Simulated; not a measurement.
**Two-dimensional strain map in CuPd**

Level of theory: DFT PBEsol, scalar-relativistic, plane waves, PAW. The runs took a 420 eV cutoff, a Γ-centred 16×16×16 mesh and Gaussian smearing (0.15 eV). No spin polarisation. Energies are free energies at this smearing, counted from the undisturbed cell; pressure is positive in compression.

Zero of the scan (as given, not relaxed at this level; it stands at -4.6 GPa, and it needn't be the usual structure):

```
CELL_PARAMETERS angstrom
2.98800 0.00000 0.00000
0.00000 2.98800 0.00000
0.00000 0.00000 2.98800
ATOMIC_POSITIONS crystal
Cu 0.00000 0.00000 0.00000
Pd 0.50000 0.50000 0.50000
```

The cell is strained by p along both x and y and by q along z, fractional coordinates fixed. Points are written (p, q).

Energy above the undisturbed cell in meV/atom (a dash: not computed):

| p \ q | -0.030 | -0.015 | 0.000 | 0.015 | 0.030 |
| --- | --- | --- | --- | --- | --- |
| -0.030 | 28.6 | 14.4 | 4.9 | -0.6 | -2.4 |
| -0.015 | 4.2 | -2.4 | -4.8 | -3.5 | 1.1 |
| 0.000 | -4.1 | -4.0 | 0.0 | 7.3 | 17.7 |
| 0.015 | 1.7 | 7.8 | 17.4 | 30.1 | 45.4 |
| 0.030 | 19.5 | 31.0 | 45.7 | 63.0 | 82.8 |

Pressure in GPa:

| p \ q | -0.030 | -0.015 | 0.000 | 0.015 | 0.030 |
| --- | --- | --- | --- | --- | --- |
| -0.030 | 14.2 | 10.4 | 7.0 | 3.9 | 1.0 |
| -0.015 | 6.9 | 3.6 | 0.7 | -2.0 | -4.4 |
| 0.000 | 0.8 | -2.0 | -4.6 | -6.9 | -8.9 |
| 0.015 | -4.4 | -6.8 | -9.0 | -10.9 | -12.7 |
| 0.030 | -8.7 | -10.8 | -12.6 | -14.3 | -15.7 |

Timing: 25 of the runs behind this (PBEsol single point; inputs of 2 atoms) took 3.5 to 14 s of wall time each (median 9.3 s), on one thread of Arm Neoverse V1 or Arm Neoverse V2. Launch command: `dft run input.yaml --threads 1 --pin off --max-ram 2560MiB --backend cpu --events-out ev --progress --plain --runs-dir out`. The hosts were shared, so the times are rough. The program was a development build.
